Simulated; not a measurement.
Single points with PBE, PAW, spin-restricted, at the geometries given.

Problem. Rank them by the largest force on an atom, smallest first.
A.
K2OsBr6 (420 eV, 6×6×6 mesh on the cell that ran, as a rule the primitive one, fermi-dirac 0.1 eV)
```cif
data_structure
_symmetry_space_group_name_H-M 'Fm-3m'
_symmetry_Int_Tables_number 225
_cell_length_a 10.4595
_cell_length_b 10.4595
_cell_length_c 10.4595
_cell_angle_alpha 90.000
_cell_angle_beta 90.000
_cell_angle_gamma 90.000
_cell_volume 1144.28
loop_
_atom_site_label
_atom_site_type_symbol
_atom_site_symmetry_multiplicity
_atom_site_Wyckoff_symbol
_atom_site_fract_x
_atom_site_fract_y
_atom_site_fract_z
_atom_site_occupancy
K1 K 8 c 0.25000 0.75000 0.75000 1
Os1 Os 4 a 0.00000 0.00000 0.00000 1
Br1 Br 24 e 0.24400 0.00000 0.00000 1
```
B.
ThRu2 (420 eV, 8×8×8 mesh on the cell that ran, as a rule the primitive one, fermi-dirac 0.1 eV)
```cif
data_structure
_symmetry_space_group_name_H-M 'Fd-3m:1'
_symmetry_Int_Tables_number 227
_cell_length_a 7.6551
_cell_length_b 7.6551
_cell_length_c 7.6551
_cell_angle_alpha 90.000
_cell_angle_beta 90.000
_cell_angle_gamma 90.000
_cell_volume 448.58
loop_
_atom_site_label
_atom_site_type_symbol
_atom_site_symmetry_multiplicity
_atom_site_Wyckoff_symbol
_atom_site_fract_x
_atom_site_fract_y
_atom_site_fract_z
_atom_site_occupancy
Ru1 Ru 16 c 0.12500 0.12500 0.12500 1
Th1 Th 8 b 0.00000 0.00000 0.50000 1
```
C.
BeF2 (420 eV, 6×6×5 mesh on the cell that ran, as a rule the primitive one, fermi-dirac 0.1 eV)
Space group P3_121 (No. 152). a = 4.699 Å, b = 4.699 Å, c = 5.197 Å, α = 90.00°, β = 90.00°, γ = 120.00°
```tsv
atom	site	symmetry	x	y	z
Be	3a	.2.	0.4700	0.0000	0.3333
F	6c	1	0.4190	0.2690	0.2130
```

Solution. B (0.00 eV/Å), C (0.36 eV/Å), A (0.62 eV/Å).

Origins: ThRu2, a database entry at a rescaled volume; BeF2, a database entry at a rescaled volume; K2OsBr6, a database entry at a rescaled volume. Caveats for one or more cells: many states at the Fermi level without spin polarisation, so a magnetic state may lie lower.

Time and hardware: 3 timed runs behind this (inputs of 6 to 9 atoms) took 49 s to 2.5 min of wall time each, on one thread (processor not recorded). The program was a development build.
